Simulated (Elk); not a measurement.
# Fe L3-edge absorption of FeO

```
Fe O
1.0
     0.00000    2.15540    2.15540
     2.15540    0.00000    2.15540
     2.15540    2.15540    0.00000
Fe O
1 1
Direct
  0.00000 0.00000 0.00000
  0.50000 0.50000 0.50000
```

Atoms are numbered in the order listed.

The cell is COD entry 9008636, as deposited and not checked against the literature; nothing was relaxed. It differs from other determinations.

Semilocal functionals without U often leave such compounds metallic or with too small a gap, and the real magnetic order may differ.

Runs of this kind can end on a higher state of the open shell or of the magnetic order, so this needn't be the ground state of the method.

The calculation used DFT, PBE, all-electron APW+lo, Dirac cores, scalar-relativistic bands with second-variational spin-orbit coupling in Elk 11.2.3 with local patches.

The runs use a Γ-centred 13×13×13 k mesh, Fermi–Dirac smearing of 0.272 eV, R·Kmax = 8 on the mean sphere radius, lmax = 10, spin-polarised from start moments Fe1 up, magnetisation along z, ending with a spin moment of 3.87 μB in the cell; no run of a second program bears this one out, and levels, gaps and moments can depend on Elk's basis and start; second-variational spin–orbit splittings of p shells run somewhat low.

The Fe 2p shell is put among the bands by a local orbital, and Im ε is summed over dipole transitions between independent particles: no core hole and no many-body shifts, Lorentzian width 0.27 eV, then smoothed by a Gaussian of σ = 0.45 eV. The mean is that of the xx, yy and zz components. Energies count from the threshold (the core level to the lowest empty state), 687 eV on the Kohn–Sham scale; measured edges lie higher. Transitions from the deeper spin–orbit partner start 12.8 eV higher and lie outside the range shown. Heights depend on the basis, and the smearing of the occupations adds weight just under the threshold. Peak positions grow less certain, by 1 to 2 eV, past some 12 eV over an onset, and fine ripples come from the finite k mesh.

(1) Where do the distinct peaks (prominence of 5 units or more within the range shown) of the orientation-averaged spectrum lie (height, with the largest as 100)?

(2) Tabulate the spectrum, scaled to 100 at the maximum of the mean.

Results:

(1) 1.2 eV (100).

(2) 
| E − threshold (eV) | mean | E ∥ x | E ∥ y | E ∥ z |
| --- | --- | --- | --- | --- |
| -1.5 | 5 | 5 | 5 | 5 |
| -0.7 | 15 | 15 | 15 | 17 |
| 0.2 | 55 | 54 | 54 | 58 |
| 1.0 | 99 | 103 | 103 | 90 |
| 1.8 | 83 | 82 | 82 | 83 |
| 2.7 | 49 | 46 | 46 | 54 |
| 3.5 | 20 | 19 | 19 | 23 |
| 4.3 | 7 | 7 | 7 | 7 |
| 5.1 | 4 | 4 | 4 | 4 |
| 6.0 | 4 | 4 | 4 | 4 |
| 6.8 | 4 | 4 | 4 | 4 |
| 7.6 | 4 | 4 | 4 | 4 |
| 8.4 | 4 | 4 | 4 | 4 |
| 9.3 | 6 | 6 | 6 | 6 |
| 10.1 | 10 | 10 | 10 | 10 |
| 10.9 | 12 | 12 | 12 | 12 |
| 11.8 | 14 | 14 | 14 | 14 |

Timing: the Elk run behind this (2 atoms in its input) needed 14 min of wall time on one thread (processor not recorded).
